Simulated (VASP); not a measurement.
# CdS: molecular dynamics at constant enthalpy

CdS, P6_3mc (no. 186), 192 atoms in the cell. PBE, molecular dynamics; PAW potentials Cd, S (PBE set).

Ensemble: NpH; Starting temperature (K): 500; Forces from: machine-learned force field; Force field trained on: 24 atoms, 2x1x2 mesh.

## Input

INCAR.step1:
```
SYSTEM = CdS
ML_LMLFF = .TRUE.
ML_MODE = run
IBRION = 0
ISYM = 0
ML_OUTBLOCK = 10
TEBEG = 500
TEEND = 500
MDALGO = 3
ISIF = 3
LANGEVIN_GAMMA = 5 5
LANGEVIN_GAMMA_L = 5
PMASS = 500
NSW = 5000
POTIM = 2.0
RANDOM_SEED = 627151 0 0
```

INCAR.step2, as INCAR.step1 but for:
```
- LANGEVIN_GAMMA = 5 5
- LANGEVIN_GAMMA_L = 5
- NSW = 5000
+ LANGEVIN_GAMMA = 0 0
+ LANGEVIN_GAMMA_L = 0
+ NSW = 20000
```

KPOINTS:
```
k-points
0
Gamma
  1 1 1
```

POSCAR.step1:
```
CdS
1.0
   16.6000000000      0.0000000000      0.0000000000
   -8.3000000000     14.3760217028      0.0000000000
    0.0000000000      0.0000000000     20.2110000000
Cd S
96 96
Direct
    0.1666666667      0.0833333333      0.1666666667
    0.1666666667      0.0833333333      0.5000000000
    0.1666666667      0.0833333333      0.8333333333
    0.1666666667      0.3333333333      0.1666666667
    0.1666666667      0.3333333333      0.5000000000
    0.1666666667      0.3333333333      0.8333333333
    0.1666666667      0.5833333333      0.1666666667
    0.1666666667      0.5833333333      0.5000000000
    0.1666666667      0.5833333333      0.8333333333
    0.1666666667      0.8333333333      0.1666666667
    0.1666666667      0.8333333333      0.5000000000
    0.1666666667      0.8333333333      0.8333333333
    0.4166666667      0.0833333333      0.1666666667
    0.4166666667      0.0833333333      0.5000000000
    0.4166666667      0.0833333333      0.8333333333
    0.4166666667      0.3333333333      0.1666666667
    0.4166666667      0.3333333333      0.5000000000
    0.4166666667      0.3333333333      0.8333333333
    0.4166666667      0.5833333333      0.1666666667
    0.4166666667      0.5833333333      0.5000000000
    0.4166666667      0.5833333333      0.8333333333
    0.4166666667      0.8333333333      0.1666666667
    0.4166666667      0.8333333333      0.5000000000
    0.4166666667      0.8333333333      0.8333333333
    0.6666666667      0.0833333333      0.1666666667
    0.6666666667      0.0833333333      0.5000000000
    0.6666666667      0.0833333333      0.8333333333
    0.6666666667      0.3333333333      0.1666666667
    0.6666666667      0.3333333333      0.5000000000
    0.6666666667      0.3333333333      0.8333333333
    0.6666666667      0.5833333333      0.1666666667
    0.6666666667      0.5833333333      0.5000000000
    0.6666666667      0.5833333333      0.8333333333
    0.6666666667      0.8333333333      0.1666666667
    0.6666666667      0.8333333333      0.5000000000
    0.6666666667      0.8333333333      0.8333333333
    0.9166666667      0.0833333333      0.1666666667
    0.9166666667      0.0833333333      0.5000000000
    0.9166666667      0.0833333333      0.8333333333
    0.9166666667      0.3333333333      0.1666666667
    0.9166666667      0.3333333333      0.5000000000
    0.9166666667      0.3333333333      0.8333333333
    0.9166666667      0.5833333333      0.1666666667
    0.9166666667      0.5833333333      0.5000000000
    0.9166666667      0.5833333333      0.8333333333
    0.9166666667      0.8333333333      0.1666666667
    0.9166666667      0.8333333333      0.5000000000
    0.9166666667      0.8333333333      0.8333333333
    0.0833333333      0.1666666667      0.0000000000
    0.0833333333      0.1666666667      0.3333333333
    0.0833333333      0.1666666667      0.6666666667
    0.0833333333      0.4166666667      0.0000000000
    0.0833333333      0.4166666667      0.3333333333
    0.0833333333      0.4166666667      0.6666666667
    0.0833333333      0.6666666667      0.0000000000
    0.0833333333      0.6666666667      0.3333333333
    0.0833333333      0.6666666667      0.6666666667
    0.0833333333      0.9166666667      0.0000000000
    0.0833333333      0.9166666667      0.3333333333
    0.0833333333      0.9166666667      0.6666666667
    0.3333333333      0.1666666667      0.0000000000
    0.3333333333      0.1666666667      0.3333333333
    0.3333333333      0.1666666667      0.6666666667
    0.3333333333      0.4166666667      0.0000000000
    0.3333333333      0.4166666667      0.3333333333
    0.3333333333      0.4166666667      0.6666666667
    0.3333333333      0.6666666667      0.0000000000
    0.3333333333      0.6666666667      0.3333333333
    0.3333333333      0.6666666667      0.6666666667
[... 71 lines left out ...]
    0.9166666667      0.5833333333      0.9583333333
    0.9166666667      0.8333333333      0.2916666667
    0.9166666667      0.8333333333      0.6250000000
    0.9166666667      0.8333333333      0.9583333333
    0.0833333333      0.1666666667      0.1250000000
    0.0833333333      0.1666666667      0.4583333333
    0.0833333333      0.1666666667      0.7916666667
    0.0833333333      0.4166666667      0.1250000000
    0.0833333333      0.4166666667      0.4583333333
    0.0833333333      0.4166666667      0.7916666667
    0.0833333333      0.6666666667      0.1250000000
    0.0833333333      0.6666666667      0.4583333333
    0.0833333333      0.6666666667      0.7916666667
    0.0833333333      0.9166666667      0.1250000000
    0.0833333333      0.9166666667      0.4583333333
    0.0833333333      0.9166666667      0.7916666667
    0.3333333333      0.1666666667      0.1250000000
    0.3333333333      0.1666666667      0.4583333333
    0.3333333333      0.1666666667      0.7916666667
    0.3333333333      0.4166666667      0.1250000000
    0.3333333333      0.4166666667      0.4583333333
    0.3333333333      0.4166666667      0.7916666667
    0.3333333333      0.6666666667      0.1250000000
    0.3333333333      0.6666666667      0.4583333333
    0.3333333333      0.6666666667      0.7916666667
    0.3333333333      0.9166666667      0.1250000000
    0.3333333333      0.9166666667      0.4583333333
    0.3333333333      0.9166666667      0.7916666667
    0.5833333333      0.1666666667      0.1250000000
    0.5833333333      0.1666666667      0.4583333333
    0.5833333333      0.1666666667      0.7916666667
    0.5833333333      0.4166666667      0.1250000000
    0.5833333333      0.4166666667      0.4583333333
    0.5833333333      0.4166666667      0.7916666667
    0.5833333333      0.6666666667      0.1250000000
    0.5833333333      0.6666666667      0.4583333333
    0.5833333333      0.6666666667      0.7916666667
    0.5833333333      0.9166666667      0.1250000000
    0.5833333333      0.9166666667      0.4583333333
    0.5833333333      0.9166666667      0.7916666667
    0.8333333333      0.1666666667      0.1250000000
    0.8333333333      0.1666666667      0.4583333333
    0.8333333333      0.1666666667      0.7916666667
    0.8333333333      0.4166666667      0.1250000000
    0.8333333333      0.4166666667      0.4583333333
    0.8333333333      0.4166666667      0.7916666667
    0.8333333333      0.6666666667      0.1250000000
    0.8333333333      0.6666666667      0.4583333333
    0.8333333333      0.6666666667      0.7916666667
    0.8333333333      0.9166666667      0.1250000000
    0.8333333333      0.9166666667      0.4583333333
    0.8333333333      0.9166666667      0.7916666667
```

Commands (each step's output is kept before the next begins):
```
cat potpaw_PBE.64/Cd/POTCAR potpaw_PBE.64/S/POTCAR > POTCAR
cp ../ML_FF ML_FF
cp INCAR.step1 INCAR
cp POSCAR.step1 POSCAR
mpirun -np 8 vasp_std > vasp.out
cp CONTCAR POSCAR
cp ../ML_FF ML_FF
cp INCAR.step2 INCAR
mpirun -np 8 vasp_std > vasp.out
```

## Result

- Mean volume (Å³/atom): 26.362
- Mean temperature (K): 516
- Standard error of the mean temperature (K): 0.1
- Spread of the conserved energy (meV/atom): 0.04
- Standard error of the mean volume (Å³/atom): 0.0056
- Mean pressure (GPa): 0.00
- First-shell coordination: Cd-S 4.0
- Force error on the training data (eV/Å): 0.018
- Energy error on the training data (eV/atom): 0.0008

Course of the run:

| Time (fs) | Temperature (K) | Potential energy less the first (meV/atom) | Conserved energy less the first (meV/atom) | Volume (Å³/atom) |
|---|---|---|---|---|
| 20 | 519 | 0.0 | 0.00 | 26.350 |
| 3040 | 480 | 5.2 | 0.01 | 26.380 |
| 6060 | 472 | 6.2 | 0.02 | 26.264 |
| 9100 | 532 | -1.7 | 0.00 | 26.469 |
| 12460 | 517 | 0.4 | 0.01 | 26.241 |
| 15480 | 500 | 2.6 | 0.01 | 26.526 |
| 18500 | 506 | 1.8 | 0.00 | 26.483 |
| 21520 | 497 | 2.9 | 0.01 | 26.245 |
| 24540 | 537 | -2.3 | 0.01 | 26.261 |
| 27560 | 517 | 0.4 | 0.01 | 26.577 |
| 30920 | 493 | 3.4 | 0.01 | 26.357 |
| 33960 | 490 | 3.9 | 0.01 | 26.113 |
| 36980 | 501 | 2.4 | 0.01 | 26.534 |
| 40000 | 478 | 5.4 | 0.01 | 26.296 |

REPORT:
```
MDALGO =   3
        LANGEVIN_GAMMA =     0.000    0.000
      LANGEVIN_GAMMA_L =     0.000
               SCALING =       0
                 CNEXP =     9.000   14.000
                 PMASS =   500.00000
   LATTICE_CONSTRAINTS =   T T T (X,Y,Z) = 9 degree(s) of freedom
           RANDOM_SEED =            627151                0                0

   original number of atomic DOF:        576
   number of independent constraints:      0
   number of active DOF:                 576

========================================
         MD step No.      10
========================================

   p_b>      0.000     -1.298      2.692      1.394

   t_b>    500.000    513.890    876.974    519.476

  >Energies
                    E_tot             E_pot             E_kin               EPS                ES
   e_b>   -0.56153172E+03   -0.57462556E+03    0.13093833E+02    0.00000000E+00    0.00000000E+00

           RANDOM_SEED =            627151            11700                0

[... steps left out ...]

========================================
         MD step No.   20000
========================================

   p_b>      0.000     -0.613      2.471      1.858

   t_b>    500.000    469.893   1026.779    478.460

  >Energies
                    E_tot             E_pot             E_kin               EPS                ES
   e_b>   -0.56152889E+03   -0.57358890E+03    0.12060004E+02    0.00000000E+00    0.00000000E+00

           RANDOM_SEED =            627151           400000               23
```

REPORT.step1:
```
MDALGO =   3
        LANGEVIN_GAMMA =     5.000    5.000
      LANGEVIN_GAMMA_L =     5.000
               SCALING =       0
                 CNEXP =     9.000   14.000
                 PMASS =   500.00000
   LATTICE_CONSTRAINTS =   T T T (X,Y,Z) = 9 degree(s) of freedom
           RANDOM_SEED =            627151                0                0

   original number of atomic DOF:        576
   number of independent constraints:      0
   number of active DOF:                 576

  Atomic velocities initialized by STEP_tb

  Lattice velocities initialized by STEP_tb

========================================
         MD step No.      10
========================================

   p_b>      0.000     22.526      1.994     24.520

   t_b>    500.000    349.638    602.247    353.524

  >Energies
                    E_tot             E_pot             E_kin               EPS                ES
   e_b>   -0.57360621E+03   -0.58251709E+03    0.89108806E+01    0.00000000E+00    0.00000000E+00

           RANDOM_SEED =            627151            12870                0

[... steps left out ...]

========================================
         MD step No.    5000
========================================

   p_b>      0.000     -2.909      2.571     -0.338

   t_b>    500.000    487.959    901.453    494.321

  >Energies
                    E_tot             E_pot             E_kin               EPS                ES
   e_b>   -0.56152947E+03   -0.57398924E+03    0.12459771E+02    0.00000000E+00    0.00000000E+00

           RANDOM_SEED =            627151           851170                5
```

OSZICAR:
```
10 T=   519. E= -.56153172E+03 F= -.57462556E+03 E0= -.57462556E+03  EK= 0.13094E+02 SP= 0.00E+00 SK= 0.00E+00
     20 T=   516. E= -.56153100E+03 F= -.57453827E+03 E0= -.57453827E+03  EK= 0.13007E+02 SP= 0.00E+00 SK= 0.00E+00
     30 T=   512. E= -.56152998E+03 F= -.57444594E+03 E0= -.57444594E+03  EK= 0.12916E+02 SP= 0.00E+00 SK= 0.00E+00
     40 T=   540. E= -.56153201E+03 F= -.57514706E+03 E0= -.57514706E+03  EK= 0.13615E+02 SP= 0.00E+00 SK= 0.00E+00
     50 T=   535. E= -.56153115E+03 F= -.57502529E+03 E0= -.57502529E+03  EK= 0.13494E+02 SP= 0.00E+00 SK= 0.00E+00
     60 T=   524. E= -.56153067E+03 F= -.57474979E+03 E0= -.57474979E+03  EK= 0.13219E+02 SP= 0.00E+00 SK= 0.00E+00
     70 T=   526. E= -.56153106E+03 F= -.57477794E+03 E0= -.57477794E+03  EK= 0.13247E+02 SP= 0.00E+00 SK= 0.00E+00
     80 T=   523. E= -.56153111E+03 F= -.57471833E+03 E0= -.57471833E+03  EK= 0.13187E+02 SP= 0.00E+00 SK= 0.00E+00
     90 T=   504. E= -.56153046E+03 F= -.57424017E+03 E0= -.57424017E+03  EK= 0.12710E+02 SP= 0.00E+00 SK= 0.00E+00
    100 T=   495. E= -.56153037E+03 F= -.57399656E+03 E0= -.57399656E+03  EK= 0.12466E+02 SP= 0.00E+00 SK= 0.00E+00
[... left out ...]
  16920 T=   558. E= -.56153192E+03 F= -.57559483E+03 E0= -.57559483E+03  EK= 0.14063E+02 SP= 0.00E+00 SK= 0.00E+00
  17440 T=   572. E= -.56153113E+03 F= -.57595263E+03 E0= -.57595263E+03  EK= 0.14422E+02 SP= 0.00E+00 SK= 0.00E+00
  17950 T=   530. E= -.56153053E+03 F= -.57489211E+03 E0= -.57489211E+03  EK= 0.13362E+02 SP= 0.00E+00 SK= 0.00E+00
  18460 T=   485. E= -.56152903E+03 F= -.57376585E+03 E0= -.57376585E+03  EK= 0.12237E+02 SP= 0.00E+00 SK= 0.00E+00
  18970 T=   475. E= -.56153002E+03 F= -.57349196E+03 E0= -.57349196E+03  EK= 0.11962E+02 SP= 0.00E+00 SK= 0.00E+00
  19490 T=   499. E= -.56152984E+03 F= -.57411532E+03 E0= -.57411532E+03  EK= 0.12585E+02 SP= 0.00E+00 SK= 0.00E+00
  20000 T=   478. E= -.56152889E+03 F= -.57358890E+03 E0= -.57358890E+03  EK= 0.12060E+02 SP= 0.00E+00 SK= 0.00E+00
```

OSZICAR.step1:
```
10 T=   354. E= -.57360621E+03 F= -.58251709E+03 E0= -.58251709E+03  EK= 0.89109E+01 SP= 0.00E+00 SK= 0.00E+00
     20 T=   326. E= -.57198561E+03 F= -.58019740E+03 E0= -.58019740E+03  EK= 0.82118E+01 SP= 0.00E+00 SK= 0.00E+00
     30 T=   411. E= -.57195444E+03 F= -.58231351E+03 E0= -.58231351E+03  EK= 0.10359E+02 SP= 0.00E+00 SK= 0.00E+00
     40 T=   349. E= -.57136194E+03 F= -.58014952E+03 E0= -.58014952E+03  EK= 0.87876E+01 SP= 0.00E+00 SK= 0.00E+00
     50 T=   320. E= -.57015805E+03 F= -.57821800E+03 E0= -.57821800E+03  EK= 0.80599E+01 SP= 0.00E+00 SK= 0.00E+00
     60 T=   360. E= -.56941103E+03 F= -.57847946E+03 E0= -.57847946E+03  EK= 0.90684E+01 SP= 0.00E+00 SK= 0.00E+00
     70 T=   362. E= -.56900818E+03 F= -.57812326E+03 E0= -.57812326E+03  EK= 0.91151E+01 SP= 0.00E+00 SK= 0.00E+00
     80 T=   343. E= -.56779801E+03 F= -.57644209E+03 E0= -.57644209E+03  EK= 0.86441E+01 SP= 0.00E+00 SK= 0.00E+00
     90 T=   366. E= -.56671351E+03 F= -.57593149E+03 E0= -.57593149E+03  EK= 0.92180E+01 SP= 0.00E+00 SK= 0.00E+00
    100 T=   370. E= -.56623784E+03 F= -.57555305E+03 E0= -.57555305E+03  EK= 0.93152E+01 SP= 0.00E+00 SK= 0.00E+00
[... left out ...]
   4230 T=   467. E= -.56293497E+03 F= -.57471346E+03 E0= -.57471346E+03  EK= 0.11778E+02 SP= 0.00E+00 SK= 0.00E+00
   4360 T=   518. E= -.56109038E+03 F= -.57413787E+03 E0= -.57413787E+03  EK= 0.13047E+02 SP= 0.00E+00 SK= 0.00E+00
   4490 T=   583. E= -.55927723E+03 F= -.57398109E+03 E0= -.57398109E+03  EK= 0.14704E+02 SP= 0.00E+00 SK= 0.00E+00
   4620 T=   456. E= -.56257031E+03 F= -.57405727E+03 E0= -.57405727E+03  EK= 0.11487E+02 SP= 0.00E+00 SK= 0.00E+00
   4740 T=   518. E= -.56230362E+03 F= -.57535026E+03 E0= -.57535026E+03  EK= 0.13047E+02 SP= 0.00E+00 SK= 0.00E+00
   4870 T=   530. E= -.56137974E+03 F= -.57473677E+03 E0= -.57473677E+03  EK= 0.13357E+02 SP= 0.00E+00 SK= 0.00E+00
   5000 T=   494. E= -.56152947E+03 F= -.57398924E+03 E0= -.57398924E+03  EK= 0.12460E+02 SP= 0.00E+00 SK= 0.00E+00
```

Limits: the forces come from a machine-learned force field (ML_FF) trained on 24 atoms, 2x1x2 mesh in a run that isn't shown, not from a calculation at each step.

VASP 6.6.1 took 229 s on 8 cores (Intel Xeon Platinum 8488C (Sapphire Rapids)), a shared host.
